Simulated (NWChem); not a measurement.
AlAs:

```
CELL_PARAMETERS angstrom
0.00000 2.83040 2.83040
2.83040 0.00000 2.83040
2.83040 2.83040 0.00000
ATOMIC_POSITIONS crystal
As 0.75000 0.75000 0.75000
Al 0.00000 0.00000 0.00000
```

- Program: NWChem 7.3.0
- Task: single point
- Functional: PBE
- Potentials or basis: NWChem's default library (pspw_default)
- Cutoff: 544 eV
- Density cutoff: 1088 eV
- k mesh: 8 × 8 × 8
- Occupations: fermi-dirac, width 0.05 eV
- Spin: no spin polarisation

On this cell: pressure 1.2 GPa; largest force zero by symmetry.

The same run follows on a disturbed copy (atoms moved at random, drawn with an rms of 0.05 Å):

```
As Al
1.0
     0.00000    2.83040    2.83040
     2.83040    0.00000    2.83040
     2.83040    2.83040    0.00000
As Al
1 1
Direct
  0.74729 0.75182 0.73766
  0.99711 0.98821 0.00603
```

Q: What changes?

A: The energy moves by +10.3 meV/atom; pressure 1.3 GPa; largest force 0.634 eV/Å.

Forces on the atoms (eV/Å):
```
As   0.175  0.482 -0.373
Al  -0.175 -0.482  0.373
```

Stress tensor (GPa, compression positive):
```
 1.38  1.09 -1.41
 1.09  1.28 -0.49
-1.41 -0.49  1.32
```

Caveats: potentials of this library can shift pressures by several GPa and gaps by up to half an eV, enough to turn an indirect gap into a direct one.

Of two timed runs behind this (PBE single point), the shorter took 15 min of wall time and the longer 16 min, on one thread of Intel Xeon 6975P-C (Granite Rapids). Launch command: `nwchem alas.nw > alas.out`. The hosts were shared with other jobs.
